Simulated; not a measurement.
LuRu₃B₂

Computed with an electronic-structure code (plane waves, PAW, 420 eV cutoff): PBE, scalar-relativistic, no spin polarisation, Γ-centred 6×6×10 mesh, 0.05 eV Gaussian smearing; PAW files: the program's generated set soft_2.

```
CELL_PARAMETERS angstrom
5.47182 0.00000 0.00000
-2.73591 4.73873 0.00000
0.00000 0.00000 3.01939
ATOMIC_POSITIONS crystal
Lu 0.00000 0.00000 0.00000
B 0.33333 0.66667 0.00000
B 0.66667 0.33333 0.00000
Ru 0.50000 0.00000 0.50000
Ru 0.50000 0.50000 0.50000
Ru 0.00000 0.50000 0.50000
```

The chain of runs began from a cell as deposited in COD, expanded in volume.

The run above is the reference. The same cell was run again with other input settings; several of them aren't fit for production, so the rows show the settings' effect and aren't properties of the material.

| keys changed | outcome | ΔE (meV/atom) | P (GPa) | gap on the mesh (eV) | cell moment (μB) | largest force component (eV/Å) | SCF iterations | rough core-seconds | new warnings |
| --- | --- | --- | --- | --- | --- | --- | --- | --- | --- |
| none (reference) | converged | 0.0 | 0.0 | metal | – | 0.000 | – | – | – |
| basis.ecutwfc: 420 → "550 eV"; scf.occupations.method: "gaussian" → "cold"; scf.occupations.width: 0.05 → 0.005; hamiltonian.dispersion: "d3bj" | converged | – | -5.7 | metal | – | 0.000 | 8 | 23 | – |
| hamiltonian.hubbard: {"sites": [{"species": "Ru", "l": "d", "u_eff": 5.0}], "double_counting": "fll"} | converged | – | 1.0 | metal | – | 0.000 | 12 | 28 | filled band counts differ across k points |
| hamiltonian.hubbard: {"sites": [{"species": "Ru", "l": "d", "u_eff": 8.0}], "double_counting": "fll"}; crystal.symmetry: {"detect": false} | converged | – | 3.1 | metal | – | 0.000 | 14 | 160 | filled band counts differ across k points |
| scf.mixing.algorithm: "broyden"; scf.mixing.beta: 0.7; scf.mixing.ndim: 2; scf.occupations.method: "gaussian" → "fermi_dirac"; scf.occupations.width: 0.05 → 0.01; hamiltonian.xc: "pbe" → "pbesol" | converged | – | -7.0 | metal | – | 0.000 | 9 | 21 | – |
| scf.initial_density.chi_scale: 0.1; hamiltonian.hubbard: {"sites": [{"species": "Ru", "l": "d", "u_eff": 3.0}], "double_counting": "fll"} | converged | – | 0.2 | metal | – | 0.000 | 10 | 20 | filled band counts differ across k points |
| scf.occupations.width: 0.05 → null; scf.occupations.method: "gaussian" → "tetrahedron"; hamiltonian.xc: "pbe" → "r2scan"; crystal.symmetry: {"detect": false} | converged | – | -3.6 | metal | – | 0.000 | 10 | 190 | band table not solved further; cutoff below recommended; tetrahedron derivatives may miss energy slope |
| basis.ecutrho_ratio: 4 → 9 | converged | 0.0 | 0.0 | metal | – | 0.000 | 7 | 11 | – |
| scf.convergence.dr2_threshold: 1e-08 | converged | 0.0 | 0.0 | metal | – | 0.000 | 8 | 11 | stress scf threshold loose |

ΔE is the energy with the smearing extrapolated to zero. It is left out where the change alters the Hamiltonian or the spin treatment. The varied runs start from atomic densities (corrected by the program's trained start where that serves), with the default search for lower states unless a row changes it.

(1) What happens with these changes: hamiltonian.dispersion: "d3bj"?

Answer:

(1) outcome converged, P (GPa) -5.6, gap on the mesh (eV) metal, largest force component (eV/Å) 0.000, SCF iterations 7, rough core-seconds 11.

The pair part of a dispersion correction pulls inward (a three-body part mostly pushes out), and in metals and ionic crystals with large ions it often overbinds.

Of the reference: Spin–orbit coupling, which matters for such heavy elements, is left out. The cell is a metal with an odd number of electrons, and spin polarisation wasn't tried.

Hardware for the timed runs behind this: 4 threads of Arm Neoverse V1. The hosts were shared, and the program was a development build.
